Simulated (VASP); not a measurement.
Ti3InC, 5 atoms in the cell. The typed cell holds 5 atoms: a = 4.236 Å, b = 4.236 Å, c = 4.236 Å, α = 90.00°, β = 90.00°, γ = 90.00°. The cell comes from a database or a generator and needn't be the stable form of this composition. The cell isn't the ideal one: grid = ENCUT=900 k=6x6x6 ISMEAR=0 SIGMA=0.02 PREC=Accurate EDIFF=1e-08 LREAL=False ADDGRID=False LASPH=True; atoms moved at random, drawn with an rms of 0.1 Å.

- Program: VASP 6.6.1
- Task: single point
- Functional: PBE
- Potentials or basis: VASP PAW PBE potentials, release 64 (In_d, Ti_sv, C_s)
- Cutoff: 900 eV
- k mesh: 6 × 6 × 6
- Occupations: gaussian, width 0.02 eV
- Spin: no spin polarisation
- Further INCAR settings: ADDGRID = False; ALGO = Normal; EDIFF = 1e-08

Potentials or basis: VASP PAW PBE potentials, release 64 (In_d, Ti_sv, C_s).

The run is started by

```bash
$ cat potpaw_PBE.64/In_d/POTCAR potpaw_PBE.64/Ti_sv/POTCAR potpaw_PBE.64/C_s/POTCAR > POTCAR
$ mpirun -np 1 vasp_std > vasp.out
```

Hardware: 1 thread of Intel(R) Xeon(R) Platinum 8375C CPU @ 2.90GHz (Ice Lake), on a shared host.

Question: Estimate the wall time of this run.

Answer: Wall time 13 min on 1 thread of Intel(R) Xeon(R) Platinum 8375C CPU @ 2.90GHz (Ice Lake) (shared host), peak memory 0.66 GiB. Counts: scf iterations 21, k points 112.
